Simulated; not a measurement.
ThCu₂P₂

The computed numbers are results of PBE, scalar-relativistic (no spin polarisation) in a plane-wave PAW code at 420 eV, 8×8×6 k-mesh, Gaussian smearing of 0.05 eV. The datasets are the program's generated set soft_2.

```
Th Cu P
1.0
     4.02290    0.00000    0.00000
    -2.01145    3.48393    0.00000
     0.00000    0.00000    6.49026
Th Cu P
1 2 2
Direct
  0.00000 0.00000 0.00000
  0.33333 0.66667 0.63859
  0.66667 0.33333 0.36141
  0.33333 0.66667 0.26774
  0.66667 0.33333 0.73226
```

The chain of runs began from a cell as deposited in COD, expanded in volume.

The run above is the reference. The same cell was run again with other input settings; several of them aren't fit for production, so the rows show the settings' effect and aren't properties of the material.

| keys changed | outcome | ΔE (meV/atom) | P (GPa) | gap on the mesh (eV) | cell moment (μB) | largest force component (eV/Å) | SCF iterations | rough core-seconds | new warnings |
| --- | --- | --- | --- | --- | --- | --- | --- | --- | --- |
| none (reference) | converged | 0.0 | 0.0 | 0.12 | – | 0.007 | – | – | – |
| hamiltonian.hubbard: {"sites": [{"species": "Th", "l": "f", "u_eff": 1.0}], "double_counting": "amf"} | converged | – | 0.0 | 0.12 | – | 0.005 | 14 | 26 | – |
| scf.occupations.width: 0.05 → 0.001 | converged | 0.0 | 0.0 | 0.12 | – | 0.006 | 8 | 9 | – |
| hamiltonian.xc: "pbe" → "pbesol"; scf.mixing.algorithm: "msr1"; scf.mixing.beta: 0.5 | converged | – | -4.5 | 0.07 | – | 0.108 | 9 | 9 | – |
| scf.occupations.width: 0.05 → 0.2; basis.ecutwfc: 420 → "700 eV" | converged | -1.9 | 0.0 | 0.12 | – | 0.016 | 8 | 18 | – |
| hamiltonian.xc: "pbe" → "lda" | converged | – | -7.2 | 0.08 | – | 0.195 | 9 | 10 | – |

ΔE is the energy with the smearing extrapolated to zero. It is left out where the change alters the Hamiltonian or the spin treatment. The varied runs start from atomic densities (corrected by the program's trained start where that serves), with the default search for lower states unless a row changes it.

(1) What happens with these changes: scf.lower_state_search: "standard"; scf.occupations.method: "gaussian" → "cold"; scf.occupations.width: 0.05 → 0.001?

Answer:

(1) outcome converged, ΔE (meV/atom) 0.0, P (GPa) 0.0, gap on the mesh (eV) 0.12, largest force component (eV/Å) 0.006, SCF iterations 8, rough core-seconds 9.

2 further runs (cut off, refused for memory, with changed atoms or starts, or in doubt) are left out.

Of the reference: For elements this heavy, spin–orbit coupling would shift levels and gaps; it isn't included here.

Hardware used for the timed runs behind this: 4 threads of Arm Neoverse V2. The hosts were shared with other jobs. The program was a development build.
